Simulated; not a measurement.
CeNiC2:

```
Ce Ni C
1.0
     3.86307    0.00000    0.00000
     0.00000    2.25448    3.02943
     0.00000   -2.25448    3.02943
Ce Ni C
1 1 2
Direct
  0.00000 0.99336 0.99336
  0.50000 0.59890 0.59890
  0.50000 0.13703 0.44231
  0.50000 0.44231 0.13703
```

The cell is a database's computed one.

Below is the output of the program for this cell. Logs are shortened: lines on timing, memory, paths and dates and some standing lists are left out, and cuts for length are marked.

```text
Warning: RAYON_NUM_THREADS=2 ignored (pool sized by the plan → 2); use --threads N
band count auto-derived: 29 (N_el = 38.0; filled up to band 19; 24 by the electrons, moments and atoms)
Engine: dft, x86_64-unknown-linux-gnu
Pseudopotentials: kind: paw
Pseudopotential: Ce, paw, valence charge 12, recommended cutoff 420 eV (normal), Ce.paw
Pseudopotential: Ni, paw, valence charge 18, recommended cutoff 420 eV (normal), Ni.paw
Pseudopotential: C, paw, valence charge 4, recommended cutoff 420 eV (normal), C.paw
Functional definition: PBE
  parameter kappa = 0.804
  parameter beta = 0.06672455060314922
  exchange = pbe_x(kappa = kappa, mu = beta*pi^2/3)
  correlation = pbe_c(beta = beta)
Crystal: 4 atoms, lattice volume = 52.768 Å³
Basis set: ecut = 420 eV, 1009 PW (Γ), exchange–correlation on 54×54×54 points (8 copies of the dense FFT grid, shifted against one another)
Bands: 29, of which v1, the nominal top of the filled ones, is band 19 counted from 1 (18 counted from 0)
Symmetry: 4 space group operations
Space group: Amm2 (ITA 38), of the structure as read, at distance tolerance 3.8e-5 Å
Magnetic group: BNS 38.187 (UNI 285), of the structure as read, at distance tolerance 3.8e-5 Å
k-points: 27 of 125 (time reversal used)
Non-local potential: Ce, projectors of the file, l = 0: 3, l = 1: 2, l = 2: 2, l = 3: 3
Non-local potential: Ni, projectors of the file, l = 0: 3, l = 1: 2, l = 2: 3, l = 3: 1
Non-local potential: C, projectors of the file, l = 0: 2, l = 1: 2, l = 2: 1
PAW form: soft (Blöchl's): semilocal exchange-correlation on the pseudo side does not see the compensation charge
PAW one-centre angular grid: Ce, 590 points (default); XC on 64 Gauss nodes
PAW one-centre angular grid: Ni, 590 points (default); XC on 64 Gauss nodes
PAW one-centre angular grid: C, 110 points (default); XC on 64 Gauss nodes
Initial density: superposition of atomic densities (chi_scale 0.1, normalization cell, long waves kept (reshape's long-wave potential 0.00 eV rms))
Starting moments: Σ|m| = 2 μB on 2 of 4 sites
Initial wavefunctions: pseudopotential atomic-orbital guess
[... 1183 lines left out ...]
    - { symbol: C, position: [0.5, 0.13546476487250778, 0.4424469862901731] }
    - { symbol: C, position: [0.5, 0.4424469862901731, 0.13546476487250778] }
  C = ∂σ_k/∂η_j (tension-positive GPa; Voigt order 11 22 33 23 13 12):
       179.877     60.226     70.156      0.000      0.000      0.000
        62.715    312.418    128.514      0.000      0.000      0.000
        70.253    126.072    228.031      0.000      0.000      0.000
         0.000      0.000      0.000    100.254      0.000      0.000
         0.000      0.000      0.000      0.000     61.959      0.000
         0.000      0.000      0.000      0.000      0.000     69.505
  reference stress σ⁰ (GPa):      1.594     -0.875      1.519     -0.000     -0.000     -0.000
  C* (energy form; C + prestress term) asymmetry max|C*_kj − C*_jk| = 4.885e-2 GPa — a small one proves nothing (zero by symmetry where the batch's group is 432, −43m or m−3m); a large one is finite-difference/SCF noise where every solve meets its electron count
  moduli (Voigt/Reuss/Hill, GPa): K = 137.58/126.42/132.00   G = 77.10/72.86/74.98   E = 189.13   ν = 0.261
  mechanically stable: yes (min eigenvalue of sym C = 61.96 GPa)
  strain η (Voigt 11):  stress-route row diagonal C_11 = 179.88 GPa, energy-path curvature d²(F+E_count+ΔE)/dδ²/Ω₀ = 180.34 GPa
         δ    σ_11 (GPa)             F (eV)   n_scf  n_hpsi   n_pw
    -2.000e-3       1.2321      -12918.1468849       2   13862   1048   relax 3 steps, max|allowed force component| 8.32e-6 eV/Å
     2.000e-3       1.9516      -12918.1447473       3   18469   1051   relax 3 steps, max|allowed force component| 2.22e-5 eV/Å
  strain η (Voigt 22):  stress-route row diagonal C_22 = 312.42 GPa, energy-path curvature d²(F+E_count+ΔE)/dδ²/Ω₀ = 313.04 GPa
         δ    σ_22 (GPa)             F (eV)   n_scf  n_hpsi   n_pw
    -2.000e-3      -1.5027      -12918.1451577       2   14078   1047   relax 3 steps, max|allowed force component| 2.35e-5 eV/Å
     2.000e-3      -0.2530      -12918.1462791       2   14003   1051   relax 3 steps, max|allowed force component| 1.42e-5 eV/Å
  strain η (Voigt 33):  stress-route row diagonal C_33 = 228.03 GPa, energy-path curvature d²(F+E_count+ΔE)/dδ²/Ω₀ = 228.82 GPa
         δ    σ_33 (GPa)             F (eV)   n_scf  n_hpsi   n_pw
    -2.000e-3       1.0614      -12918.1467964       3   18663   1051   relax 3 steps, max|allowed force component| 1.50e-6 eV/Å
     2.000e-3       1.9735      -12918.1447719       3   18641   1051   relax 3 steps, max|allowed force component| 2.25e-5 eV/Å
  strain η (Voigt 23):  stress-route row diagonal C_44 = 100.25 GPa, energy-path curvature d²(F+E_count+ΔE)/dδ²/Ω₀ = 100.35 GPa
         δ    σ_23 (GPa)             F (eV)   n_scf  n_hpsi   n_pw
    -2.000e-3      -0.2005      -12918.1458694       2   20137   1051   relax 6 steps, max|allowed force component| 2.11e-5 eV/Å
     2.000e-3       0.2005      -12918.1458694       2   20083   1051   relax 4 steps, max|allowed force component| 3.72e-5 eV/Å
  strain η (Voigt 13):  stress-route row diagonal C_55 = 61.96 GPa, energy-path curvature d²(F+E_count+ΔE)/dδ²/Ω₀ = 61.44 GPa
         δ    σ_13 (GPa)             F (eV)   n_scf  n_hpsi   n_pw
    -2.000e-3      -0.1239      -12918.1458636       2   20219   1051   relax 7 steps, max|allowed force component| 1.30e-5 eV/Å
     2.000e-3       0.1239      -12918.1458636       3   26846   1051   relax 5 steps, max|allowed force component| 3.62e-5 eV/Å
  strain η (Voigt 12):  stress-route row diagonal C_66 = 69.51 GPa, energy-path curvature d²(F+E_count+ΔE)/dδ²/Ω₀ = 69.67 GPa
         δ    σ_12 (GPa)             F (eV)   n_scf  n_hpsi   n_pw
    -2.000e-3      -0.1390      -12918.1458728       2   20292   1049   relax 5 steps, max|allowed force component| 6.36e-6 eV/Å
     2.000e-3       0.1390      -12918.1458728       2   20399   1049   relax 4 steps, max|allowed force component| 2.00e-5 eV/Å
```

Problem. Write the input and the command behind it.

Solution. Elastic constants with PBE, collinear spin, ferromagnetic start. The files as run (others can give the same):

input.yaml
```yaml
crystal:
  lattice:
    - [3.86306801, 0.0, 0.0]
    - [0.0, 2.2544835692, 3.0294332271]
    - [0.0, -2.2544835692, 3.0294332271]
  atoms:
    - { symbol: Ce, position: [0.0, 0.99335559, 0.99335559], spin: 1.0 }
    - { symbol: Ni, position: [0.5, 0.59890252, 0.59890252], spin: 1.0 }
    - { symbol: C, position: [0.5, 0.13702953, 0.44231236] }
    - { symbol: C, position: [0.5, 0.44231236, 0.13702953] }
hamiltonian:
  xc: pbe
  pseudopotentials: { kind: paw }
magnetization:
  spin_polarized: true
kpoints:
  mp_grid: { grid: [5, 5, 5] }
scf:
  occupations: { method: fermi_dirac, width: 0.05 }
output:
  forces: true
  stress: true
elastic:
  mode: relaxed_ion
  stencil: two_point
```

Potentials or basis: built-in PAW.
Command:
```sh
$ dft run input.yaml --threads 2 --pin off --max-ram 5632MiB --backend cpu --events-out ev --progress --plain --runs-dir out
```

Caveat: the magnetic or orbital state may not be the lowest; this version of the program is known to err on some quantities of such runs, which are left out of the summary and shouldn't be taken from the log; spin-orbit coupling is left out, which moves the levels of the heavy elements; without U or exact exchange the f levels are misplaced, which can close gaps and shift moments and volumes.

Time and hardware: the PBE elastic-constant run behind this (4 atoms in its input) needed 3.7 min (wall time) on 2 threads of Intel Xeon 6975P-C (Granite Rapids), with a peak memory of 0.55 GiB. The host was shared, so the time is rough. The program was a development build.
